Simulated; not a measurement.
NaH: the effect of functional

The system is NaH.

```xyz
2
Lattice="0.0000 2.4400 2.4400 2.4400 0.0000 2.4400 2.4400 2.4400 0.0000" Properties=species:S:1:pos:R:3 pbc="T T T"
Na    0.0000    0.0000    0.0000
H     2.4400    2.4400    2.4400
```

Alike in all runs:

| Property | Result |
| --- | --- |
| Program | unnamed code |
| Task | band structure |
| Potentials or basis | all-electron LAPW, scalar-relativistic |
| Basis error allowed | 0.001 eV/atom |
| k mesh | 9 × 9 × 9 |
| Occupations | fermi-dirac, width 0.05 eV |
| Spin | no spin polarisation |

```tsv
functional	cutoff	pressure (GPa)
PBEsol	151 eV (chosen from the basis error)	-1.2
LDA	151 eV (chosen from the basis error)	?
r2SCAN	153 eV (chosen from the basis error)	-1.2
```

**Question.** What does the run with functional LDA give?

**Answer.** Pressure -2.6 GPa.

Wall times with 2 atoms in the input: LDA band structure, 3.1 s; PBEsol band structure, 3.2 s; r2SCAN band structure, 4.2 s. They ran on one thread of Arm Neoverse V1. Each time covers all that its run computed. The hosts were shared with other jobs. The program was a development build.
